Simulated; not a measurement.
input.yaml for Zr₂Au

```yaml
crystal:
  lattice:
    - [-1.636, 1.636, 5.75]
    - [1.636, -1.636, 5.75]
    - [1.636, 1.636, -5.75]
  atoms:
    - { symbol: Zr, position: [0.34, 0.34, 0.0] }
    - { symbol: Zr, position: [0.66, 0.66, 0.0] }
    - { symbol: Au, position: [0.0, 0.0, 0.0] }
basis:
  ecutwfc: 420
kpoints:
  mp_grid: { grid: [6, 6, 6] }
hamiltonian:
  xc: pbe
scf:
  occupations: { method: gaussian, width: 0.1 }
output:
  forces: true
  stress: true
  eigenvalues: true
magnetization:
  spin_polarized: true
  initial_magnetization: 3.0
```

Command:

```bash
dft run input.yaml --threads 1 --pin off --max-ram 1331MiB --backend cpu --events-out ev --progress --plain --runs-dir out
```

From the log (HF is the Harris–Foulkes energy, dr2 the density residual in eV):

```text
basis.fft_grid_basis auto: the FFT boxes are laid along the combinations [[1, 0, 1], [0, 1, 1], [0, 0, 1]] of the cell's own vectors, 3.272, 3.272 and 6.198 Å long. The dense box has 24×24×45 points. Along the cell's own vectors, as sized, it would have 45×45×45, 3.52 times as many. Of the 16 symmetry operations that the crystal satisfies within crystal.symmetry.tolerance (time reversal apart …
Pseudopotential: Zr, paw, valence charge 12, recommended cutoff 420 eV (normal)
Pseudopotential: Au, paw, valence charge 19, recommended cutoff 420 eV (normal)
Crystal: 3 atoms, lattice volume = 61.559 Å³
Basis set: ecut = 420 eV, 1215 PW (Γ), FFT grids on a1+a3, a2+a3, a3, exchange–correlation on 48×48×90 points (8 copies of the dense FFT grid, shifted against one another)
Bands: 28, of which v1, the nominal top of the filled ones, is band 22 counted from 1 (21 counted from 0)
Symmetry: 16 space group operations
Space group: I4/mmm (ITA 139), of the structure as read, at distance tolerance 3.9e-5 Å
k-points: 30 of 216
Initial density: superposition of atomic densities
Starting moments: Σ|m| = 3 μB on 3 of 3 sites
SCF iter   1: HF=-21539.503061 eV  Δρ=2.22e-1 (↑1.91e-1 ↓2.22e-1) dr2=3.15e2  dr2_m=1.83e-1  M=3.000 μB ∫|m|=3.000 μB
spin=Collinear: Kerker preconditioning applied to the charge; magnetization (m = ρ↑ − ρ↓) channel mixes plain (no charge-response kernel on spin).
SCF iter   2: HF=-21521.030062 eV  Δρ=4.77e-2 (↑4.77e-2 ↓4.13e-2) dr2=2.05e1  dr2_m=3.03e-1  M=0.651 μB ∫|m|=0.675 μB
SCF iter   3: HF=-21519.580902 eV  Δρ=3.27e-2 (↑3.27e-2 ↓3.00e-2) dr2=9.26e0  dr2_m=1.95e-1  M=0.392 μB ∫|m|=0.441 μB
SCF iter   4: HF=-21518.576011 eV  Δρ=1.10e-2 (↑1.10e-2 ↓1.10e-2) dr2=1.70e0  dr2_m=6.83e-3  M=0.108 μB ∫|m|=0.135 μB
   ...
SCF iter  10: HF=-21518.260701 eV  Δρ=5.82e-6 (↑5.82e-6 ↓4.62e-6) dr2=8.81e-8  dr2_m=2.85e-9  M=0.000 μB ∫|m|=0.000 μB
SCF iter  11: HF=-21518.260701 eV  Δρ=2.13e-6 (↑1.53e-6 ↓2.13e-6) dr2=8.78e-9  dr2_m=1.73e-10  M=0.000 μB ∫|m|=0.000 μB
SCF iter  12: F=-21518.260701 eV  HF=-21518.260701 eV  Δρ=7.18e-7 (↑6.00e-7 ↓7.18e-7) dr2=1.74e-9  dr2_m=1.24e-11  M=0.000 μB ∫|m|=0.000 μB
SCF 1 converged in 12 iterations: F = -21518.260701 eV  dr2 = 1.74e-9
WARN: the starting moments were not kept: the SCF closed with an absolute magnetisation of 8.7e-6 μB, where they sum to 3 μB in size (3 sites). That is at most 0.1 of that sum. Measured as dr2_m measures the in/out step, that magnetisation stands 3.9e-12 eV from none, at or under the dr2_threshold of 1.0e-7 eV: it is no larger than a step whose dr2_m would equal this threshold. The system may hold no moment …
SCF converged after 12 iterations
Magnetization: 0.0000 μB (21.5000 up, 21.5000 down)
Absolute magnetization: 0.0000 μB (∫|ρ↑−ρ↓|, with the PAW one-centre terms)
Per-site moments (μB) at R_I (Å): [(1.4445e-6, 1.2193), (1.4445e-6, 1.2193), (9.9226e-9, 1.2193)]
Free energy (F): -21518.260701 eV
E sigma→0 (E₀):  -21518.255517 eV
Entropy (-TS):   -0.010369 eV (-3.456 meV/atom)
Fermi energy:    16.632973 eV
--- Forces (eV/Å), atoms counted from 1 ---
  atom   1  Zr     0.00000000     0.00000000    -0.09403245
  atom   2  Zr     0.00000000     0.00000000     0.09403245
  atom   3  Au    -0.00000000     0.00000000     0.00000000
--- Stress (GPa, compression-positive) ---
        5.072274       0.000000       0.000000
        0.000000       5.072274       0.000000
        0.000000       0.000000       5.018893
  P = ⅓ Tr σ = 5.0545 GPa (50.545 kbar)
```

These settings were drawn at random to show what each does; none of the numbers is a converged property of the crystal. The starting moments weren't kept.

Cost: of two timed runs behind this (PBE single point; inputs of 3 atoms), the shorter needed 5.8 s of wall time and the longer 24 s, on one thread (processor not recorded). The program was a development build.
